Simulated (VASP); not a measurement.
YSe:

```xyz
2
Lattice="0.0000 2.8515 2.8515 2.8515 0.0000 2.8515 2.8515 2.8515 0.0000" Properties=species:S:1:pos:R:3 pbc="T T T"
Y     2.8515    2.8515    2.8515
Se    0.0000    0.0000    0.0000
```

* Program: VASP 6.6.1
* Task: single point
* Functional: PBE
* Potentials or basis: VASP PAW PBE potentials, release 64 (Y_sv, Se)
* Cutoff: 520 eV
* k mesh: 8 × 8 × 8
* Occupations: fermi-dirac, width 0.05 eV
* Spin: no spin polarisation

On this cell: pressure 3.1 GPa; largest force zero by symmetry; band gap on the k mesh none (metal or under the smearing width).

The same run follows on a disturbed copy (atoms moved at random, drawn with an rms of 0.05 Å):

```
Y Se
1.0
     0.00000    2.85150    2.85150
     2.85150    0.00000    2.85150
     2.85150    2.85150    0.00000
Y Se
1 1
Direct
  0.50499 0.50259 0.50176
  0.99530 0.01684 0.00521
```

**Question.** What does the disturbed cell give?

**Answer.** The energy (extrapolated to zero smearing) moves by +5.4 meV/atom; pressure 3.2 GPa; largest force 0.388 eV/Å; band gap on the k mesh none (metal or under the smearing width).

Forces in eV/Å, atoms in the order of the input:
```
Y    0.356 -0.124  0.091
Se  -0.356  0.124 -0.091
```

Stress tensor (GPa, compression positive):
```
 3.39  0.03 -0.02
 0.03  3.10  0.01
-0.02  0.01  3.09
```

Of two timed runs behind this (PBE single point; inputs of 2 atoms), the shorter needed 30 s of wall time and the longer 4.3 min, on one MPI rank of AMD EPYC 7R13 (Zen 3). Launch command: `mpirun -np 1 vasp_std > vasp.out`. The hosts were shared, so the times are rough.
